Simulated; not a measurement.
# ZnSnO3: the cost of one run

Computed with an electronic-structure code (DFT PBEsol, scalar-relativistic, plane waves, PAW, unless a step's input says otherwise).

**1. Starting point**

The structure is trigonal, space group R-3 (No. 148). Conventional cell: a = 5.379 Å, b = 5.379 Å, c = 14.295 Å, α = 90.00°, β = 90.00°, γ = 120.00°. Around Zn (site symmetry 3) lie 6 O at 2.06 to 2.34 Å. Sn (site symmetry 3) is surrounded by 6 O at 2.07 to 2.15 Å. O (site symmetry 1) is surrounded by 2 Zn at 2.06 to 2.34 Å and 2 Sn at 2.07 to 2.15 Å.

Structure file:

```
Zn Sn O
1.0
     2.68951    1.55279    4.76490
    -2.68951    1.55279    4.76490
     0.00000   -3.10558    4.76490
Zn Sn O
2 2 6
Direct
  0.36546 0.36546 0.36546
  0.63454 0.63454 0.63454
  0.14996 0.14996 0.14996
  0.85004 0.85004 0.85004
  0.04999 0.44576 0.75985
  0.75985 0.04999 0.44576
  0.44576 0.75985 0.04999
  0.95001 0.55424 0.24015
  0.55424 0.24015 0.95001
  0.24015 0.95001 0.55424
```

Source of the structure: the Materials Project (structure only).

(A quick probe on a coarse mesh, which set the mesh and smearing, is not shown.)

**3. Full relaxation**

Input file input.yaml:

```yaml
crystal:
  lattice:
    - [2.6895127875, 1.5527909318, 4.7649044127]
    - [-2.6895127875, 1.5527909318, 4.7649044127]
    - [0.0, -3.1055818637, 4.7649044127]
  atoms:
    - { symbol: Zn, position: [0.365462, 0.365462, 0.365462] }
    - { symbol: Zn, position: [0.634538, 0.634538, 0.634538] }
    - { symbol: Sn, position: [0.149962, 0.149962, 0.149962] }
    - { symbol: Sn, position: [0.850038, 0.850038, 0.850038] }
    - { symbol: O, position: [0.049987, 0.445762, 0.759846] }
    - { symbol: O, position: [0.759846, 0.049987, 0.445762] }
    - { symbol: O, position: [0.445762, 0.759846, 0.049987] }
    - { symbol: O, position: [0.950013, 0.554238, 0.240154] }
    - { symbol: O, position: [0.554238, 0.240154, 0.950013] }
    - { symbol: O, position: [0.240154, 0.950013, 0.554238] }
basis:
  ecutwfc: 420
kpoints:
  mp_grid: { grid: [6, 6, 6] }
hamiltonian:
  xc: pbesol
scf:
  occupations: { method: gaussian, width: 0.02 }
output:
  forces: true
  stress: true
  eigenvalues: true
relax:
  adjacent_minimum: "off"
  f_tol: 0.005
  max_steps: 80
  cell: { stress_tol: 0.05 }
```

Launch:

```console
dft run input.yaml --threads 4 --pin off --max-ram 8192MiB --backend cpu --events-out ev --progress --plain --runs-dir out
```

What time and memory should one allow on 4 threads of Arm Neoverse V2, shared host?

About 36 s, with a peak of 0.63 GiB.
